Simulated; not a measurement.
# TiTeSe (P3m1): a series of runs, part 2 of 2

### 3 Phonons, PBEsol

The input, input.yaml:

```yaml
crystal:
  lattice:
    - [3.6851279116, 0.0, 0.0]
    - [-1.8425639558, 3.1914143876, 0.0]
    - [0.0, 0.0, 6.6347506049]
  atoms:
    - { symbol: Te, position: [0.6666666667, 0.3333333333, 0.25166794] }
    - { symbol: Se, position: [0.3333333333, 0.6666666667, 0.76961768] }
    - { symbol: Ti, position: [0.0, 0.0, 0.97871539] }
hamiltonian:
  xc: pbesol
  pseudopotentials: { kind: paw }
kpoints:
  mp_grid: { grid: [8, 8, 4] }
scf:
  occupations: { method: fermi_dirac, width: 0.05 }
phonons:
  method: dfpt
```

Potentials or basis: built-in PAW.

Command:

```sh
dft run input.yaml --threads 2 --pin off --max-ram 5632MiB --backend cpu --events-out ev --progress --plain --runs-dir out
```

The program printed:

```text
Warning: RAYON_NUM_THREADS=2 ignored (pool sized by the plan → 2); use --threads N
Engine: dft, aarch64-unknown-linux-gnu
Pseudopotentials: kind: paw
Pseudopotential: Te, paw, valence charge 16, recommended cutoff 420 eV (normal), Te.paw
Pseudopotential: Se, paw, valence charge 16, recommended cutoff 420 eV (normal), Se.paw
Pseudopotential: Ti, paw, valence charge 12, recommended cutoff 420 eV (normal), Ti.paw
Functional definition: PBEsol
  exchange = pbesol_x
  correlation = pbesol_c
Crystal: 3 atoms, lattice volume = 78.030 Å³
Basis set: ecut = 420 eV, 1535 PW (Γ), exchange–correlation on 50×50×90 points (8 copies of the dense FFT grid, shifted against one another)
Bands: 27, of which v1, the nominal top of the filled ones, is band 22 counted from 1 (21 counted from 0)
Symmetry: 6 space group operations
k-points: 78 of 256 (irreducible under 2 space group operations, time reversal used)
Non-local potential: Te, projectors of the file, l = 0: 2, l = 1: 2, l = 2: 2, l = 3: 2
Non-local potential: Se, projectors of the file, l = 0: 2, l = 1: 2, l = 2: 3, l = 3: 1
Non-local potential: Ti, projectors of the file, l = 0: 3, l = 1: 2, l = 2: 3, l = 3: 1
[... 31 lines left out ...]
Fermi energy:    8.870580 eV
--- Per-component energies (eV) ---
  E_band       = -843.211654
  E_kinetic    = 570.545137
  E_local      = -5120.948086  (includes V_loc(G=0)·N_el)
  E_nonlocal   = -891.863228
  E_hartree    = 2627.489845
  E_xc         = -323.624216
  E_vxc        = -324.046504  (∫ρ·V_xc dr)
  E_paw        = -7474.454343  (= ΣΔE_a)
  E_vpaw       = -331.878004  (= ΣTr[D̂ρ^β])
  E_aug_tail   = -0.000667  (compensation charges beyond the density's cutoff)
  E_ewald      = -4191.035883
  E_core_change = 1.522650  (= ΣΔE_core)
  E_smearing   = -0.009527  (= −TS)
  E_closure    = -0.000000  (closes the sum)
  Σ components = -14802.378317   (vs F -14802.378317, Δ=0.00e0)
--- Band table (eV; the first three rows and the last of 78) ---
  k-point 0: bands = ["-48.4879", "-38.6114", "-38.6114", "-38.6060", "-38.6026", "-38.6026", "-27.4825", "-27.4825", "-27.4296", "-27.4296", "-27.4090", "-24.8312", "-24.8312", "-24.8070", "-4.5776", "-2.6389", "3.8824", "6.5295", "6.5295", "8.3895", "9.2217", "9.2217", "9.7112", "9.7827", "9.7827", "12.2163", "12.2163"]
  k-point 1: bands = ["-48.4879", "-38.6114", "-38.6114", "-38.6060", "-38.6026", "-38.6026", "-27.4825", "-27.4825", "-27.4296", "-27.4296", "-27.4090", "-24.8312", "-24.8312", "-24.8070", "-4.5367", "-2.7356", "4.3084", "6.5388", "6.5388", "7.4856", "9.2185", "9.2185", "9.7257", "9.7257", "9.8904", "12.3087", "12.3087"]
  k-point 2: bands = ["-48.4879", "-38.6114", "-38.6114", "-38.6060", "-38.6026", "-38.6026", "-27.4825", "-27.4825", "-27.4296", "-27.4296", "-27.4090", "-24.8312", "-24.8312", "-24.8070", "-4.4922", "-2.8336", "4.9951", "6.4799", "6.5484", "6.5484", "9.2154", "9.2154", "9.6711", "9.6711", "9.9665", "12.4002", "12.4002"]
  k-point 77: bands = ["-48.4839", "-38.6113", "-38.6109", "-38.6054", "-38.6024", "-38.6020", "-27.4797", "-27.4732", "-27.4343", "-27.4323", "-27.4030", "-24.8804", "-24.8563", "-24.7890", "-3.6831", "-1.5248", "4.5370", "4.7740", "5.8387", "6.2765", "6.8488", "7.1570", "9.5768", "9.8639", "10.1526", "11.2525", "12.0419"]
--- Phonons (Γ-DFPT): 6 representative perturbations + reference, on 78 of 256 k-points (Σ response iterations 19) ---
  k mesh reduced under 2 symmetry operations, with k and −k counted as one. Each operation leaves every solved perturbation unchanged. A smaller set is not used because it would not reduce the number of displacements times k-points to solve
  ASR residual: 7.375e-4 → 0.000e0 eV/Å²; symmetrization residual: 3.847e-5 eV/Å²
  ASR residual per site (eV/Å²): 3.80e-5 4.92e-5 7.37e-4
  Γ frequencies (cm⁻¹): 0.00 0.00 0.00 105.08 105.08 152.84 183.74 183.74 290.88
  non-analytic LO–TO correction: not included (Born effective charges unavailable; polar crystals: no LO–TO splitting at Γ)
```

second_order_force_constants.tsv:

```text
# format = dft-second-order-force-constants/2
# a1_ang = 3.6851279115765045e0 0e0 0e0
[... 34 lines left out ...]
1	2	0	0	0	2	-2.945669027359018e0	-1.7530242338244706e-31	0e0	1.7530242338244706e-31	-2.9456690273590174e0	3.841794400524062e-22	0e0	4.043994105814823e-24	-5.516931608048299e0
2	0	0	0	0	0	-1.4080638838205717e0	3.506048467648941e-31	0e0	7.012096935297882e-31	-1.408063883820571e0	8.970314198352833e-23	0e0	-2.9043230396306303e-22	-6.496451242727673e0
2	1	0	0	0	1	-2.945669027359018e0	1.7530242338244706e-31	0e0	-1.7530242338244706e-31	-2.9456690273590174e0	4.043994105814823e-24	0e0	3.841794400524062e-22	-5.516931608048299e0
2	2	0	0	0	2	4.3537329111795895e0	-5.259072701473412e-31	-0e0	-5.259072701473412e-31	4.353732911179589e0	-9.374713608934316e-23	-0e0	-9.374713608934317e-23	1.2013382850775972e1
```

It took 61 s on 2 threads of Arm Neoverse V2, shared host; peak memory 0.87 GiB.

What came out:

```yaml
Free_energy: -14802.3783 eV
Band_gap_on_the_k_mesh: none (metal or under the smearing width)
Highest_phonon_frequency_at_Γ: 291 cm⁻¹
```

Levels at points of the mesh, in eV from the Fermi level:
```
             k point  band 19  band 20  band 21  band 22  band 23  band 24  band 25  band 26
  (0.00, 0.00, 0.00)    -2.34    -0.48     0.35     0.35     0.84     0.91     0.91     3.35
 (0.00, 0.00, -0.50)    -2.32    -2.32     0.34     0.34     0.80     0.80     1.10     3.53
 (0.00, -0.50, 0.00)    -2.77    -2.40    -2.22    -0.94     0.10     1.14     1.43     2.76
(0.00, -0.50, -0.50)    -2.55    -2.46    -1.45    -0.78    -0.06     1.14     1.40     2.97
 (-0.50, 0.00, 0.00)    -2.77    -2.40    -2.22    -0.94     0.10     1.14     1.43     2.76
(-0.50, 0.00, -0.50)    -2.55    -2.46    -1.45    -0.78    -0.06     1.14     1.40     2.97
```

Phonon frequencies in cm⁻¹ (negative: imaginary):
| q point | frequencies |
| --- | --- |
| (0.000, 0.000, 0.000) | 0 0 0 105 105 153 184 184 291 |

Caveat: this functional lacks dispersion, which binds the layers, so the pressure and a relaxed spacing across them are unreliable; the PAW data sets come from PBE, with cores solved anew for the run's functional, which leaves a small shift of forces and pressure. The run has no spin-orbit coupling, so splittings on Te are missing.

### 4 Elastic constants, PBEsol

input.yaml: that of step 3 with these lines changed.

```diff
@@ -16,3 +16,7 @@
   occupations: { method: fermi_dirac, width: 0.05 }
-phonons:
-  method: dfpt
+output:
+  forces: true
+  stress: true
+elastic:
+  mode: relaxed_ion
+  stencil: two_point
```

Command:

```sh
dft run input.yaml --threads 2 --pin off --max-ram 5632MiB --backend cpu --events-out ev --progress --plain --runs-dir out
```

Run time: 3.5 min. Hardware: 2 threads of Arm Neoverse V2, shared host; peak memory 0.44 GiB.

The run converged. Its results:

```
Free energy            : -14802.3791 eV
Pressure               : -2.4 GPa
Band gap on the k mesh : none (metal or under the smearing width)
Voigt bulk modulus     : 19 GPa
```

Stress tensor (GPa, compression positive):
```
-3.03  0.00  0.00
 0.00 -3.03  0.00
 0.00  0.00 -1.11
```

Levels at points of the mesh, in eV from the Fermi level:
```csv
k point,band 18,band 19,band 20,band 21,band 22,band 23,band 24,band 25,band 26,band 27
"(0.00, 0.00, 0.00)",-2.40,-2.40,-0.51,0.34,0.34,0.87,0.91,0.91,3.36,3.36
"(0.00, 0.00, -0.50)",-2.39,-2.38,-2.38,0.33,0.33,0.80,0.80,1.11,3.54,3.54
"(0.00, -0.50, 0.00)",-3.92,-2.79,-2.44,-2.22,-0.95,0.10,1.12,1.41,2.75,3.30
"(0.00, -0.50, -0.50)",-4.36,-2.57,-2.50,-1.47,-0.80,-0.06,1.13,1.38,2.98,3.33
```

Elastic tensor in Voigt notation (GPa, in the Cartesian axes of the cell as first typed):
```
73 13 -2  1  0  0
13 73 -2 -1  0  0
 0  0  3  0  0  0
 1 -1  0  5  0  0
 0  0  0  0  5  1
 0  0  0  0  1 30
```

Caveat: elastic constants of metals need much finer meshes, so these are rough; this functional lacks dispersion, which binds the layers, so the pressure and a relaxed spacing across them are unreliable; the PAW data sets come from PBE, with cores solved anew for the run's functional, which leaves a small shift of forces and pressure. The run has no spin-orbit coupling, so splittings on Te are missing.

### 5 Density of states, PBEsol

input.yaml: that of step 4 with these lines changed.

```diff
@@ -16,2 +16,3 @@
   occupations: { method: fermi_dirac, width: 0.05 }
+  n_extra_bands: 7
 output:
@@ -19,4 +20,3 @@
   stress: true
-elastic:
-  mode: relaxed_ion
-  stencil: two_point
+  eigenvalues: true
+  dos: { projected: false, de: 0.05, nscf_kmesh: { grid: [12, 12, 6] } }
```

Command:

```sh
dft run input.yaml --threads 2 --pin off --max-ram 5632MiB --backend cpu --events-out ev --progress --plain --runs-dir out
```

It took 8.3 s on 2 threads of Arm Neoverse V2, shared host; peak memory 0.41 GiB.

The run converged. Its results:

| Property | Result |
| --- | --- |
| Free energy | -14802.3783 eV |
| Pressure | -2.7 GPa |
| Largest force | 0.103 eV/Å |
| Band gap on the k mesh | none (metal or under the smearing width) |
| Density of states at the Fermi level | 0.83 states/eV per cell |

Forces on the atoms (eV/Å):
```
Te   0.000  0.000 -0.009
Se   0.000  0.000  0.103
Ti   0.000  0.000 -0.094
```

Stress tensor (GPa, compression positive):
```
-3.26  0.00  0.00
 0.00 -3.26  0.00
 0.00  0.00 -1.45
```

Levels at points of the mesh, in eV from the Fermi level:
```tsv
k point	band 18	band 19	band 20	band 21	band 22	band 23	band 24	band 25	band 26	band 27
(0.00, 0.00, 0.00)	-2.34	-2.34	-0.48	0.35	0.35	0.84	0.91	0.91	3.35	3.35
(0.00, 0.00, -0.50)	-2.39	-2.32	-2.32	0.34	0.34	0.80	0.80	1.10	3.53	3.53
(0.00, -0.50, 0.00)	-3.90	-2.77	-2.40	-2.22	-0.94	0.10	1.14	1.43	2.76	3.30
(0.00, -0.50, -0.50)	-4.35	-2.55	-2.46	-1.45	-0.78	-0.06	1.14	1.40	2.97	3.35
```

States per cell in windows of 0.5 eV (zero at the Fermi level; states under -8 eV left out):
```tsv
from (eV)	total
-8.0	0.00
-7.5	0.00
-7.0	0.00
-6.5	0.00
-6.0	0.00
-5.5	0.13
-5.0	0.81
-4.5	1.75
-4.0	0.98
-3.5	1.01
-3.0	2.31
-2.5	1.43
-2.0	1.40
-1.5	1.24
-1.0	0.65
-0.5	0.32
0.0	1.55
0.5	0.74
1.0	3.62
1.5	0.04
2.0	1.27
2.5	1.86
3.0	0.87
3.5	0.00
4.0	0.03
4.5	0.26
5.0	0.79
5.5	0.87
6.0	0.89
6.5	0.86
7.0	0.28
7.5	0.02
```

Caveat: this functional lacks dispersion, which binds the layers, so the pressure and a relaxed spacing across them are unreliable; the PAW data sets come from PBE, with cores solved anew for the run's functional, which leaves a small shift of forces and pressure.

### 6 Summary

| task | spin | points for each segment of the path | atoms under strain | gap on the mesh (eV) | pressure (GPa) | largest force (eV/Å) |
| --- | --- | --- | --- | --- | --- | --- |
| band structure | SOC, no magnetisation | 14 | - | none | -2.6 | 0.10 |
| phonons | off | - | - | none | - | - |
| elastic constants | off | - | relaxed | none | -2.4 | - |
| density of states | off | - | - | none | -2.7 | 0.10 |

Alike in all rows: level PBEsol; potentials or basis built-in PAW; cell as given; k mesh 8 × 8 × 4; cutoff (eV) 420; smearing fermi-dirac 0.05 eV.

Every run on the cell as given and a fine mesh finds a metal.

Caveats: this functional lacks dispersion, which binds the layers, so the pressure and a relaxed spacing across them are unreliable; the PAW data sets come from PBE, with cores solved anew for the run's functional, which leaves a small shift of forces and pressure; elastic constants of metals need much finer meshes, so these are rough (some runs).

Total energies depend on the potentials used, so only differences within one code and one set of settings carry meaning.
